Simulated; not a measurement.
**TaS2**

Level of theory: DFT, PBE, scalar-relativistic, collinear spin; plane waves to 420 eV with PAW datasets, Γ-centred 10×10×2 mesh, 0.05 eV Gaussian smearing; PAW files: the program's generated set soft_2.

```
CELL_PARAMETERS angstrom
3.34173 0.00000 0.00000
-1.67087 2.89403 0.00000
0.00000 0.00000 13.96941
ATOMIC_POSITIONS crystal
Ta 0.00000 0.00000 0.25000
Ta 0.00000 0.00000 0.75000
S 0.33333 0.66667 0.13811
S 0.66667 0.33333 0.63811
S 0.33333 0.66667 0.36189
S 0.66667 0.33333 0.86189
```

The chain of runs began from a cell as deposited in COD, expanded in volume. The relaxation kept the space group but changed the cell's proportions, one axis by 9 % at equal volume, so the results may not describe the measured structure.

Magnetic state: ferromagnetic, site spin moments Ta 0.16 μB.

The cell above was scaled in volume, and shape and atoms were relaxed at each volume within its symmetry. Energies are counted from the cell above.

The cell is relaxed to zero pressure at this level.

| V (Å³/atom) | ΔE (meV/atom) | P (GPa) | largest moment (μB) |
| --- | --- | --- | --- |
| 21.28 | 1.1 | 0.36 | 0.14 |
| 21.62 | 0.6 | 0.23 | 0.15 |
| 22.07 | 0.2 | 0.11 | 0.15 |
| 22.52 | 0.0 | 0.01 | 0.16 |
| 22.97 | 0.0 | -0.07 | 0.16 |
| 23.42 | 0.1 | -0.05 | 0.16 |
| 24.09 | 0.4 | -0.02 | 0.16 |
| 24.77 | 0.8 | -0.13 | 0.16 |

Problem. Can a bulk modulus be trusted from these points?

Solution. No. The energies are smooth (scatter 0.01 meV/atom), but the pressures don't fall steadily as the cell grows, and the fit's B0′ of 19.7 is out of the usual range: the curve is too flat or too lopsided over this range, as for soft or weakly bound crystals, and a third-order form can't fix it.

The fit puts its minimum at 22.69 Å³/atom, 0.8 % over the cell above, so zero pressure fixes the volume only loosely here.

For elements this heavy, spin–orbit coupling would shift levels and gaps; it isn't included here. The run wasn't fully tested for a lower electronic state. So small a moment in a metal hangs on mesh and smearing, and semilocal functionals can overstate it, so the real crystal may have none. Site moments are of spin, integrated over atomic spheres. The structure is built of weakly bound layers, and this functional has no dispersion term, so their spacing and all that hangs on it (volume, the soft elastic constants, low modes, dielectric constants) are poorly given.

Time and hardware: 8 of the runs behind this (inputs of 6 atoms) needed 13 to 21 s of wall time each (median 14 s), on 4 threads of Intel Xeon 6975P-C (Granite Rapids). Launch command: `dft run input.yaml --threads 4 --pin off --max-ram 7168MiB --backend cpu --events-out ev --progress --plain --runs-dir out`. The hosts were shared with other jobs. The program was a development build.
